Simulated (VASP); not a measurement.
Here is a VASP 6.6.1 calculation.

Contents of INCAR:

```
PREC     = Accurate       # precision mode
ENCUT    = 520            # plane-wave cutoff, eV
EDIFF    = 1E-6           # SCF threshold, eV
ISMEAR   = 0              # smearing method
SIGMA    = 0.1            # smearing width, eV
LREAL    = False          # projectors in reciprocal space
LASPH    = True           # aspherical terms in the spheres
NELM     = 100            # most SCF steps
ALGO     = Normal         # electronic algorithm
ISIF     = 2              # what is computed and relaxed
LWAVE    = False          # write WAVECAR
LCHARG   = False          # write CHGCAR
GGA      = PE             # functional
NBANDS   = 20             # bands
```

KPOINTS

```
Automatic mesh
0
Gamma
  6 6 6
```

File POSCAR:

```
TiRh
1.0
    3.1152020000      0.0000000000      0.0000000000
    0.0000000000      3.1152020000      0.0000000000
    0.0000000000      0.0000000000      3.1152020000
Ti Rh
1 1
Direct
    0.5000000000      0.5000000000      0.5000000000
    0.0000000000      0.0000000000      0.0000000000
```

Potentials or basis: VASP PAW PBE potentials, release 64 (Ti_sv, Rh_pv).

Run with:

```console
$ cat potpaw_PBE.64/Ti_sv/POTCAR potpaw_PBE.64/Rh_pv/POTCAR > POTCAR
$ mpirun -np 1 vasp_std > vasp.out
```

(1) Predict the band gap on the k mesh.

(2) Estimate the pressure.

Answers

(1) none (metal or under the smearing width).

(2) -0.7 GPa.

The PBE single point behind this (2 atoms in its input) needed 6 s of wall time on one MPI rank of Intel Xeon Platinum 8559C (Emerald Rapids). The host was shared with other jobs.
